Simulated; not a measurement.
# How YAs (Fm-3m) stiffens under pressure

```yaml
crystal:
  lattice:
    - [0.00000, 2.87399, 2.87399]
    - [2.87399, 0.00000, 2.87399]
    - [2.87399, 2.87399, 0.00000]
  atoms:
    - { symbol: Y, position: [0.50000, 0.50000, 0.50000] }
    - { symbol: As, position: [0.00000, 0.00000, 0.00000] }
```

This is the zero-pressure cell. At each pressure cell and atoms are relaxed in this structure, and the constants are slopes of the stress at strains of ±0.005 with relaxed ions (the coefficients that govern stability under load). Level: PBEsol, PAW on the program's default frozen-core files (fitted under PBE), scalar-relativistic; k mesh 14×14×14, strains of ±0.005, Fermi-Dirac smearing of 0.100 eV, cutoff 420 eV. P is the pressure of the relaxed cell, less that of this one.

```
P (GPa)    V/V₀  C11 (GPa)  C12 (GPa)  C44 (GPa)
   0.00  1.0000      199.5       24.1       38.9
   0.97  0.9886      209.6       24.9       38.9
   2.00  0.9772      220.1       25.7       38.8
   4.02  0.9565      240.3       27.2       38.6
   7.00  0.9294      269.3       29.5       38.2
   9.99       ?          ?          ?          ?
  14.99  0.8711      343.3       35.6       36.5
```

Q: Does the bulk modulus from the constants agree with the pressure-volume curve?

A: A third-order Birch-Murnaghan fit to the volumes shown (F against f, f = [(V₀/V)^(2/3) − 1]/2) gives B₀ = 82.6 GPa and B′ = 4.0. Its −V dP/dV stands beside (C11 + 2C12)/3:

| P (GPa) | from P(V) | from the constants |
| --- | --- | --- |
| 0.00 | 82.6 | 82.6 |
| 0.97 | 86.4 | 86.5 |
| 2.00 | 90.4 | 90.5 |
| 4.02 | 98.2 | 98.3 |
| 7.00 | 109.4 | 109.4 |
| 14.99 | 138.3 | 138.1 |

Q: What are the pressure derivatives at zero pressure?

A: Slopes at V₀ of quadratic fits in −ln(V/V₀) through the first four rows shown, divided by B₀: dC11/dP = 10.4, dC12/dP = 0.8, dC44/dP = 0.0. The mean slopes up to 2.0 GPa are 10.3, 0.8, -0.1; curvature and scatter of the constants part the two. The combination (dC11/dP + 2 dC12/dP)/3 = 4.0 stands against B′.

Q: Fill the row at 9.99 GPa.

A: Cubic fits in −ln(V/V₀) through all rows shown give C11 = 297.7, C12 = 31.8, C44 = 37.6 GPa. Computed: V/V₀ = 0.9054, C11 (GPa) = 297.6, C12 (GPa) = 31.8, C44 (GPa) = 37.6.

Q: Does a shear stiffness soften?

A: C44 goes from 38.9 to 36.5 GPa; (C11 − C12)/2 goes from 87.7 to 153.9 GPa. C44 softens under pressure, though the lattice stays mechanically stable over this range.

Known limits: no other phase was computed; many crystals of this kind change structure within this range, and rows or crossings beyond such a change describe a metastable lattice; frozen-core PAW files fitted under PBE, their cores solved anew for the functional of the run; responses of metals move with mesh and smearing; phonons weren't checked at these pressures.

Wall time of the runs with 2 atoms in the input: PBEsol relaxation (7 runs), 17 to 23 s each; PBEsol elastic-constant run (7 runs), 58 to 67 s each. They ran on one thread of Arm Neoverse V1. Launch command: `dft run input.yaml --threads 1 --pin off --max-ram 3072MiB --backend cpu --events-out ev --progress --plain --runs-dir out`. Each time covers all that its run computed. The hosts were shared, so the times are rough. The program was a development build.
